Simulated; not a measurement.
## SiBi2O5: computed properties

Method: DFT PBE, scalar-relativistic, plane waves, PAW.

Plane waves to 420 eV, a k mesh through Γ of 6×6×4 on the computed 16-atom cell and Gaussian smearing (0.02 eV); no spin polarisation.

The structure is relaxed at this level of theory with its symmetry kept. Whether it is the stable form of this composition wasn't checked.

```cif
data_structure
_symmetry_space_group_name_H-M 'Cmc2_1'
_symmetry_Int_Tables_number 36
_cell_length_a 15.4500
_cell_length_b 5.5687
_cell_length_c 5.4216
_cell_angle_alpha 90.000
_cell_angle_beta 90.000
_cell_angle_gamma 90.000
_cell_volume 466.45
loop_
_atom_site_label
_atom_site_type_symbol
_atom_site_symmetry_multiplicity
_atom_site_Wyckoff_symbol
_atom_site_fract_x
_atom_site_fract_y
_atom_site_fract_z
_atom_site_occupancy
Si1 Si 4 a 0.00000 0.32398 0.81032 1
Bi1 Bi 8 b 0.83372 0.21810 0.23092 1
O1 O 8 b 0.75011 0.48672 0.00992 1
O2 O 8 b 0.90975 0.17559 0.83026 1
O3 O 4 a 0.00000 0.52194 0.04547 1
```

| Quantity | Value |
| --- | --- |
| Space group | Cmc2_1 (No. 36) |
| Volume per atom | 14.58 Å³ |
| Formation energy from the elements' standard states (uncorrected) | -1.818 eV/atom |
| Kohn–Sham band gap | 2.75 eV |
| Löwdin character of the top 1 eV of the valence band | O 2p 87 % |
| Löwdin character of the lowest 1 eV of the conduction band | Bi 6p 66 %, O 2p 13 %, O 2s 11 % |

Spin-orbit coupling is left out, which matters for the bands of heavy elements.

Cost: 1 run of about 15 core-minutes, on Arm Neoverse V1 (shared hosts).